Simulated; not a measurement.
A 3-atom cell of CdBr₂ started from a crystallographic database at its r2SCAN+rVV10 geometry, run in a plane-wave code at 4 levels of theory. (Simulation; spin polarisation is off.)

The LDA input:
```yaml
crystal:
  lattice:
    - [1.9905407526, 1.1492392394, 6.2827922773]
    - [-1.9905407526, 1.1492392394, 6.2827922773]
    - [0.0, -2.2984784787, 6.2827922773]
  atoms:
    - { symbol: Cd, position: [0.0, 0.0, 0.0] }
    - { symbol: Br, position: [0.2502477628, 0.2502477628, 0.2502477628] }
    - { symbol: Br, position: [0.7497522372, 0.7497522372, 0.7497522372] }
kpoints:
  mp_grid: { grid: [8, 8, 8] }
  band_path:
    path:
      - [0.0, 0.0, 0.0]
      - [0.5, 0.5, 0.5]
      - [0.8110272033, 0.1889727967, 0.5]
      - [0.5, -0.1889727967, 0.1889727967]
      - [0.5, 0.0, 0.0]
      - [0.3444863984, -0.3444863984, 0.0]
      - [0.6555136016, 0.0, 0.3444863984]
      - [0.5, 0.0, 0.5]
      - [0.0, 0.177083, -0.177083]
    npoints: 1
hamiltonian:
  xc: lda
scf:
  occupations: { method: fixed }
  n_extra_bands: 4
output:
  forces: true
  stress: true
  eigenvalues: true
```

Main results, then, where recorded, the levels near the gap in eV from the Fermi energy (columns number the bands from 0), one row a point of the path (Γ, T, H₂, H₀, L, S₀, S₂, F, Γ–S₀ (0.51)):
```
Crystal: 3 atoms, lattice volume = 86.235 Å³
Symmetry: 12 space group operations
Space group: R-3m (ITA 166)
```
```
Basis set: ecut = 420 eV, 1701 PW (Γ), FFT grids on a1−a3, a2−a3, a3
k-points: 65 of 512
SCF converged after 7 iterations
Free energy (F): -13508.035642 eV
Fermi energy:    4.010664 eV
--- Forces (eV/Å), atoms counted from 1 ---
  atom   1  Cd      0.00000      0.00000      0.00000
  atom   2  Br      0.00000      0.00000      0.28794
  atom   3  Br      0.00000      0.00000    -0.28794
--- Stress (GPa, compression-positive) ---
       -2.362734       0.000000       0.000000
        0.000000      -2.362734       0.000000
        0.000000       0.000000      -2.213898
  P = ⅓ Tr σ = -2.3131 GPa (-23.131 kbar)
```
```tsv
band_12	band_13	band_14	band_15	band_16	band_17	band_18	band_19
-0.475	-0.475	-0.204	-0.174	-0.174	2.499	5.055	7.783
-1.538	-0.612	-0.612	-0.043	-0.043	3.863	5.055	8.031
-2.594	-2.206	-1.861	-0.590	-0.465	4.110	6.687	7.379
-2.594	-2.206	-1.861	-0.590	-0.465	4.110	6.687	7.379
-2.827	-1.715	-1.381	-0.840	-0.395	3.863	6.187	7.899
-2.456	-2.398	-1.863	-0.599	-0.481	4.144	6.855	7.301
-2.456	-2.398	-1.863	-0.599	-0.481	4.144	6.855	7.301
-3.117	-1.585	-1.322	-0.101	-0.031	3.165	5.380	7.498
-2.115	-1.977	-1.051	-0.832	0.008	4.224	6.422	7.228
```

The LDA gap is indirect, 2.49 eV (Γ–S₀ (0.51 of the way from Γ) to Γ), below the direct gap of 2.67 eV at Γ.

Question: In the first input these blocks are replaced (the band path and keys that only write files left aside):
```yaml
hamiltonian:
  xc: r2scan
```
What comes out?

Answer:
```
Basis set: ecut = 500 eV, 2201 PW (Γ), FFT grids on a1−a3, a2−a3, a3
k-points: 65 of 512
SCF converged after 6 iterations
Free energy (F): -13857.083804 eV
Fermi energy:    3.902215 eV
--- Forces (eV/Å), atoms counted from 1 ---
  atom   1  Cd      0.00000      0.00000      0.00000
  atom   2  Br      0.00000      0.00000      0.01070
  atom   3  Br      0.00000      0.00000    -0.01070
--- Stress (GPa, compression-positive) ---
        0.913586       0.000000       0.000000
        0.000000       0.913586       0.000000
        0.000000       0.000000       0.874942
  P = ⅓ Tr σ = 0.9007 GPa (9.007 kbar)
```
```tsv
band_12	band_13	band_14	band_15	band_16	band_17	band_18	band_19
-0.468	-0.468	-0.191	-0.178	-0.178	3.451	5.969	8.670
-1.481	-0.602	-0.602	-0.049	-0.049	4.677	6.039	8.934
-2.556	-2.162	-1.814	-0.571	-0.455	4.877	7.566	8.270
-2.556	-2.162	-1.814	-0.571	-0.455	4.877	7.566	8.270
-2.769	-1.662	-1.361	-0.810	-0.390	4.626	7.073	8.770
-2.414	-2.360	-1.817	-0.576	-0.472	4.909	7.725	8.207
-2.414	-2.360	-1.817	-0.576	-0.472	4.909	7.725	8.207
-3.064	-1.565	-1.294	-0.105	-0.032	3.956	6.303	8.223
-2.066	-1.938	-1.027	-0.801	0.008	5.003	7.371	8.162
```
The r2SCAN gap is indirect, 3.44 eV (Γ–S₀ (0.51 of the way from Γ) to Γ), below the direct gap of 3.63 eV at Γ. The mean pressure is +0.90 GPa (compression positive), so r2SCAN would enlarge the cell's volume.

Question: Another run on the same cell gave
```
Basis set: ecut = 420 eV, 1701 PW (Γ), FFT grids on a1−a3, a2−a3, a3
k-points: 32 of 216
hybrid outer 1: dexx = +1.204e-2 eV, tail = 3.92e-5 eV
hybrid outer 2: dexx = +4.189e-7 eV, tail = 3.08e-8 eV, Δε = 3.34e-3 eV, ΔF = 5.81e-3 eV/Å
hybrid SCF converged: 2 outer / 10 inner (+2 warm-up)
Free energy (F): -13831.075133 eV
Fermi energy:    3.493645 eV
--- Forces (eV/Å), atoms counted from 1 ---
  atom   1  Cd      0.00000      0.00000      0.00000
  atom   2  Br      0.00000      0.00000      0.07605
  atom   3  Br      0.00000      0.00000    -0.07605
--- Stress (GPa, compression-positive) ---
        1.194872       0.000000       0.000000
        0.000000       1.194872       0.000000
        0.000000       0.000000       1.036545
  P = ⅓ Tr σ = 1.1421 GPa (11.421 kbar)
```
```tsv
band_12	band_13	band_14	band_15	band_16	band_17	band_18	band_19
-0.473	-0.473	-0.200	-0.193	-0.193	4.011	6.478	9.289
-1.558	-0.617	-0.617	-0.054	-0.054	5.333	6.527	9.565
-2.720	-2.308	-1.921	-0.617	-0.492	5.608	8.130	8.854
-2.720	-2.308	-1.921	-0.617	-0.492	5.608	8.130	8.854
-2.936	-1.774	-1.434	-0.881	-0.416	5.341	7.636	9.396
-2.573	-2.514	-1.927	-0.621	-0.511	5.641	8.303	8.778
-2.573	-2.514	-1.927	-0.621	-0.511	5.641	8.303	8.778
-3.262	-1.649	-1.375	-0.114	-0.054	4.626	6.807	8.791
-2.191	-2.057	-1.084	-0.846	0.000	5.727	7.907	8.751
```
Which level of theory and mesh gave it?

Answer: It is HSE06, judged by the exchange loop and the size of the gap (a near hybrid could fit too), on 6×6×6; the blocks that differ from the first input, but for the band path:
```yaml
kpoints:
  mp_grid: { grid: [6, 6, 6] }
hamiltonian:
  xc: hse06
```
The HSE06 gap is indirect, 4.01 eV (Γ–S₀ (0.51 of the way from Γ) to Γ), below the direct gap of 4.20 eV at Γ. The mean pressure at these positions is +1.1 GPa, compression counted positive. The stress of a hybrid is loosely converged here.

Question: Another run on the same cell gave
```
Basis set: ecut = 420 eV, 1701 PW (Γ), FFT grids on a1−a2, a2, −a2+a3
k-points: 32 of 216
hybrid outer 1: dexx = +1.521e-2 eV, tail = 4.26e-5 eV
hybrid outer 2: dexx = +7.613e-7 eV, tail = 3.38e-8 eV, Δε = 3.20e-3 eV, ΔF = 7.65e-3 eV/Å
hybrid outer 3: dexx = +3.871e-10 eV, tail = 8.06e-10 eV, Δε = 1.58e-4 eV, ΔF = 7.60e-5 eV/Å
hybrid SCF converged: 3 outer / 12 inner (+2 warm-up)
Free energy (F): -13829.993698 eV
Fermi energy:    3.161372 eV
--- Forces (eV/Å), atoms counted from 1 ---
  atom   1  Cd      0.00000      0.00000      0.00000
  atom   2  Br      0.00000      0.00000      0.07573
  atom   3  Br      0.00000      0.00000    -0.07573
--- Stress (GPa, compression-positive) ---
        1.151678       0.000000       0.000000
        0.000000       1.151678       0.000000
        0.000000       0.000000       1.012773
  P = ⅓ Tr σ = 1.1054 GPa (11.054 kbar)
```
```tsv
band_12	band_13	band_14	band_15	band_16	band_17	band_18	band_19
-0.473	-0.473	-0.199	-0.192	-0.192	4.627	7.116	9.953
-1.584	-0.622	-0.622	-0.051	-0.051	5.982	7.163	10.230
-2.752	-2.336	-1.944	-0.627	-0.500	6.275	8.787	9.518
-2.752	-2.336	-1.944	-0.627	-0.500	6.275	8.787	9.518
-2.970	-1.797	-1.446	-0.897	-0.420	6.002	8.287	10.064
-2.603	-2.544	-1.950	-0.632	-0.519	6.309	8.963	9.441
-2.603	-2.544	-1.950	-0.632	-0.519	6.309	8.963	9.441
-3.298	-1.663	-1.388	-0.114	-0.055	5.277	7.449	9.450
-2.218	-2.081	-1.097	-0.858	0.000	6.393	8.560	9.410
```
Which level of theory and mesh gave it?

Answer: It is DDH-PBE0, judged by the exchange loop and the size of the gap (a near hybrid could fit too), on 6×6×6; the blocks that differ from the first input, but for the band path:
```yaml
crystal:
  host: atoms
kpoints:
  mp_grid: { grid: [6, 6, 6] }
hamiltonian:
  xc:
    exchange: pbe
    correlation: pbe
    exx: { coeff: inverse_dielectric }
```
With DDH-PBE0 the valence top lies at Γ–S₀ (0.51 of the way from Γ) and the conduction bottom at Γ, 4.63 eV higher; the smallest vertical gap, at Γ, is 4.82 eV. The mean pressure at these positions is +1.1 GPa, compression counted positive. (The program warns that its thresholds are loose for a hybrid's stress.)

Small level splittings and stresses of the hybrids carry the error of their coarser meshes.

Totals of different functionals can't be compared.

Spin-orbit coupling is left out.

Cost: 8 timed runs behind this (inputs of 3 atoms) took 1.8 s to 2.2 min of wall time each (median 15 s), on 2 threads of Intel Xeon 6975P-C (Granite Rapids). For example: LDA single point, 1.8 s; PBE band structure, 2.2 s; r2SCAN single point, 4 s; r2SCAN+rVV10 relaxation, 23 s; HSE06 single point, 2 min. Launch command: `dft run input.yaml --threads 2 --pin off --max-ram 2211MiB --backend cpu --events-out ev --progress --plain --runs-dir out`. Each time covers all that its run computed. The machines were shared with other jobs. The program was a development build.
